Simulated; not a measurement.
RaF2:

```xyz
3
Lattice="0.0000 3.1840 3.1840 3.1840 0.0000 3.1840 3.1840 3.1840 0.0000" Properties=species:S:1:pos:R:3 pbc="T T T"
Ra    0.0121   -0.0295    0.0015
F     4.7669    4.7805    4.7949
F     1.5569    1.5392    1.5957
```

The cell isn't the ideal one: atoms moved at random, drawn with an rms of 0.1 Å.

* Program: an electronic-structure code
* Task: relaxation of cell and atoms
* Functional: r2SCAN
* Dispersion: D4
* Potentials or basis: all-electron LAPW, point nuclei
* Basis error allowed: 0.002 eV/atom
* k mesh: 5 × 5 × 5
* Occupations: gaussian, width 0.05 eV
* Spin: collinear spin, ferromagnetic start
* Starting moments: [0.5, 0.0, 0.0] μB

At the start: volume 21.52 Å³/atom.

Q: Where does the relaxation end?

A: Over 3 steps the energy falls by 2.1 meV/atom and the volume is 21.59 Å³/atom (+0.3 %); space group Fm-3m (No. 225, to 0.05 Å); moment 0.00 μB per cell.

Step by step:
```
step  energy change (eV)  largest force (eV/Å)  volume (Å³)
   1              0.0000                0.1492        64.56
   2             -0.0063                0.0038        64.78
   3             -0.0063                0.0037        64.78
```

Final structure:
```cif
data_structure
_symmetry_space_group_name_H-M 'P 1'
_symmetry_Int_Tables_number 1
_cell_length_a 4.5084
_cell_length_b 4.5086
_cell_length_c 4.5083
_cell_angle_alpha 59.988
_cell_angle_beta 59.985
_cell_angle_gamma 59.990
_cell_volume 64.78
loop_
_atom_site_label
_atom_site_type_symbol
_atom_site_fract_x
_atom_site_fract_y
_atom_site_fract_z
_atom_site_occupancy
Ra1 Ra 0.99880 0.00372 0.99304 1
F1 F 0.74903 0.75358 0.74314 1
F2 F 0.24878 0.25364 0.24277 1
```

Caveat: the k mesh is thin for a metal, which can move the energy by tens of meV per atom; the starting moments weren't kept.

Run time: the r2SCAN+D4 cell relaxation behind this (3 atoms in its input) took 2.9 min of wall time on 2 threads of Arm Neoverse V1, with a peak memory of 0.66 GiB. The command was `dft run input.yaml --threads 2 --pin off --max-ram 6144MiB --backend cpu --events-out ev --progress --plain --runs-dir out`. The host was shared, so the time is rough. The program was a development build.
